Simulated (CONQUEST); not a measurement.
## YC2: equation of state with PBE

Crystal: YC2.

```
Y C
1.0
     3.67710    0.00000    0.00000
     0.00000    3.67710    0.00000
     0.00000    0.00000    6.18820
Y C
2 4
Direct
  0.00000 0.00000 0.00000
  0.50000 0.50000 0.50000
  0.00000 0.00000 0.60490
  0.50000 0.50000 0.10490
  0.00000 0.00000 0.39510
  0.50000 0.50000 0.89510
```

| Property | Result |
| --- | --- |
| Program | CONQUEST 1.3 |
| Task | equation of state |
| Functional | PBE |
| Potentials or basis | PseudoDojo NC PBE, DZP, grid of 36 × 36 × 60 points |
| k mesh | 6 × 6 × 4 |
| Occupations | fermi-dirac, width 0.05 eV |
| Spin | no spin polarisation |
| Solver | diagonalisation |
| SCF tolerance | 1e-06 |

```yaml
Equilibrium_volume: 14.21 Å³/atom
Bulk_modulus_at_fixed_shape_and_positions: 143 GPa
Pressure_derivative_of_the_bulk_modulus: "3.9 (rough: it moves with the points fitted)"
```

Energy against volume, from the lowest point:
```tsv
volume (Å³/atom)	energy (meV/atom)
13.108	43.39
13.387	23.45
13.666	9.90
13.945	2.12
14.224	0.00
14.503	2.57
14.782	9.48
```

All runs of the series together: 8.1 min on 1 thread of AMD EPYC 9R45 96-Core Processor (Zen 5), on a shared host.

Caveat: the DZP basis gives volumes some 2 % larger than converged bases do, and moduli off by several per cent; the cell was scaled at fixed shape and fractional positions, which overstates the stiffness of a crystal with free parameters, most of all of layers and chains; the basis of atomic orbitals isn't converged, which shifts pressures, moduli and gaps.
